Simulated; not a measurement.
Crystal: YbCu2Si2.

```xyz
5
Lattice="-2.0183 2.0183 4.9016 2.0183 -2.0183 4.9016 2.0183 2.0183 -4.9016" Properties=species:S:1:pos:R:3 pbc="T T T"
Yb    0.0000    0.0000    0.0000
Cu    2.0183    0.0000    2.4508
Cu    0.0000    2.0183    2.4508
Si    0.0000    0.0000    3.7327
Si    0.0000    0.0000    6.0705
```

The cell comes from a database or a generator and needn't be the stable form of this composition.

- Program: an electronic-structure code
- Task: single point
- Functional: PBEsol
- Potentials or basis: built-in PAW
- Cutoff: 420 eV (not typed: the program's choice for these potentials)
- k mesh: 9 × 9 × 9
- Occupations: fermi-dirac, width 0.05 eV
- Spin: collinear spin, ferromagnetic start
- Starting moments: [1.0, 0.6, 0.6, 0.0, 0.0] μB

On this cell: pressure -5.0 GPa; largest force 0.149 eV/Å; net moment 0.00 μB per cell; band gap on the k mesh none (metal or under the smearing width).

The same run follows on a disturbed copy (atoms moved at random, drawn with an rms of 0.05 Å):

```
CELL_PARAMETERS angstrom
-2.01830 2.01830 4.90160
2.01830 -2.01830 4.90160
2.01830 2.01830 -4.90160
ATOMIC_POSITIONS crystal
Yb 0.01225 0.00684 0.01787
Cu 0.25994 0.74281 0.50622
Cu 0.75311 0.23490 0.49392
Si 0.37315 0.37938 0.99934
Si 0.61595 0.63301 0.00531
```

**Question.** What does the disturbed cell give?

**Answer.** The energy (extrapolated to zero smearing) moves by +13.3 meV/atom; pressure -4.5 GPa; largest force 0.974 eV/Å; net moment 0.00 μB per cell; band gap on the k mesh none (metal or under the smearing width).

Forces on the atoms (eV/Å):
```
Yb  -0.055 -0.241 -0.104
Cu   0.177 -0.379  0.119
Cu   0.568 -0.157  0.205
Si  -0.110  0.273  0.379
Si  -0.581  0.503 -0.598
```

Stress tensor (GPa, compression positive):
```
-4.66  0.12  0.67
 0.12 -5.01 -0.34
 0.67 -0.34 -3.72
```

Caveats: spin-orbit coupling is left out, which moves the levels of the heavy elements; without U or exact exchange the f levels are misplaced, which can close gaps and shift moments and volumes; the PAW data sets come from PBE, with cores solved anew for the run's functional, which leaves a small shift of forces and pressure; the starting moments weren't kept.

Of two timed runs behind this (PBEsol single point; inputs of 5 atoms), the shorter took 40 s of wall time and the longer 5.8 min, on one thread of Intel Xeon at 2.3 GHz. Launch command: `dft run input.yaml --threads 1 --pin off --max-ram 3584MiB --backend cpu --events-out ev --progress --plain --runs-dir out`. The hosts were shared, and the program was a development build.
